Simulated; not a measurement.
# A table of calculated ³³S parameters

Method: Kohn–Sham DFT, r2SCAN, plane waves and PAW, scalar-relativistic, 500 eV cutoff. Q = -69.40 mb (Pyykkö 2018), I = 3/2. The cells come from the COD and the Materials Project (computed, not necessarily observed phases), with the atoms as given or relaxed (PBE, cell held). Forces reach 0.5 eV/Å in them. Spin–orbit coupling is left out, which moves gradients at and beside heavy atoms (Bi, Cs, Pb, Pt) by some per cent and at some sites by far more. At most two sites a crystal are listed; metals, magnetic cells and gradients under 0.03 × 10²¹ V/m² (0.12 where the gap is under 1 eV) that symmetry doesn't force to zero are left out, and those under about 0.1 are uncertain even in sign.

| crystal | space group | first shell of S | C_Q (MHz) | η |
| --- | --- | --- | --- | --- |
| LiPS3 | C2/m | 1 P at 1.99 Å; also 2 Li at 2.54 Å | -33.7 | 0.12 |
| Ga4SnS7 | Pc | 2 Ga at 2.26–2.28 Å, angle 105°; also 1 Sn at 2.98 Å | -13.3 | 0.92 |
| AsS2 | P2_1 | 2 As at 2.24–2.31 Å, angle 103° | 29.4 | 0.67 |
| LiPS3 | C2/m | 2 P at 2.15 Å, angle 86°; also 2 Li at 3.26 Å | 35.0 | 0.60 |
| AsS2 | P2_1 | 1 S at 2.04 Å, 1 As at 2.32 Å, angle 110° | 37.1 | 0.80 |
| Cs2S5 | P2_12_12_1 | 2 S at 2.04–2.08 Å, angle 112° | 40.8 | 0.68 |
| Cs2S5 | P2_12_12_1 | 2 S at 2.08 Å, angle 110° | 42.6 | 0.59 |
| PtS2 | P-3m1 | 3 Pt at 2.39 Å | 9.34 | 0.00 |
| Ga4SnS7 | Pc | 2 Ga at 2.29–2.31 Å, 1 Sn at 2.68 Å | 10.0 | 0.79 |
| Cs3Ag9Sb4S12 | I-4 | 1 Sb at 2.47 Å, 2 Ag at 2.54–2.56 Å; also 1 Ag at 3.19 Å | -18.2 | 0.78 |
| Cs3Ag9Sb4S12 | I-4 | 1 Sb at 2.47 Å, 2 Ag at 2.52–2.57 Å | -20.2 | 0.52 |
| Bi2Te2Pb6S7 | R-3m | 6 Pb at 2.99 Å | 0.284 | 0.00 |
| Bi2Te2Pb5S6 | P-3m1 | 6 Pb at 2.99 Å | 0.302 | 0.00 |
| Bi2Te2Pb5S6 | P-3m1 | 3 Pb at 2.98 Å, 3 Bi at 3.02 Å | -0.393 | 0.00 |
| Bi2Te2Pb6S7 | R-3m | 3 Pb at 2.98 Å, 3 Bi at 3.02 Å | -0.409 | 0.00 |

By the number of first neighbours, |C_Q| spans 13 to 43 MHz with 2, 9.3 to 20 MHz with 3, 0.28 to 0.41 MHz with 6.

Where η is near 1 the sign of C_Q means little.

In Bi2Te2Pb5S6, Bi2Te2Pb6S7, PtS2 small gradients can still move by 0.1 × 10²¹ V/m² or more with the k-mesh.

The crystals are a selection from a larger pool of database entries, not a random sample of it.

Cost: 8 timed runs behind this (inputs of 3 to 28 atoms) took 23 s to 12 min of wall time each (median 5.9 min), on 1 to 2 threads of various Arm Neoverse and Intel Xeon processors. Launch command of the longest: `dft run input.yaml --threads 2 --pin off --max-ram 5120MiB --backend cpu --events-out ev --progress --plain --runs-dir out`. The hosts were shared, so the times are rough. The program was a development build.
